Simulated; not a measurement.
## Perturbing AlP

Base: an entry of the Crystallography Open Database (COD), whose atoms a relaxation with PBE at fixed cell left in place.

```xyz
2
Lattice="0.0000 2.7100 2.7100 2.7100 0.0000 2.7100 2.7100 2.7100 0.0000" Properties=species:S:1:pos:R:3 pbc="T T T"
Al    0.0000    0.0000    0.0000
P     1.3550    1.3550    1.3550
```

Atoms are numbered from 1 in the order listed; like atoms form one site, named after its first atom.

Computed with an electronic-structure code: DFT, PBE, plane waves and PAW, scalar-relativistic, 420 eV cutoff, Γ-centred 14×14×14 k-points, Fermi–Dirac smearing 0.02 eV.

Gradients in 10²¹ V/m²:

| site | atoms | V_zz base | η base | V_zz variant | η variant |
| --- | --- | --- | --- | --- | --- |
| Al | 1 | 0.00 | – | 0.088 | 0.00 |
| P | 2 | 0.00 | – | -0.12 | 0.00 |

**Question.** Which change was made?
A. volume scaled by 0.98, ions relaxed
B. volume scaled by 1.06, ions relaxed
C. z stretched by 3 %, ions relaxed
D. z compressed by 1 %, ions relaxed

**Answer.** D. The largest change of V_zz is on P, from 0.00 to -0.12.

For the variant: At this changed cell the PBE pressure is 5 GPa.

Time and hardware: 5 timed runs behind this (inputs of 2 atoms) needed 7 to 17 s of wall time each (median 7.5 s), on one thread of Intel Xeon Platinum 8259CL (Skylake/Cascade Lake). The hosts were shared, and the program was a development build.
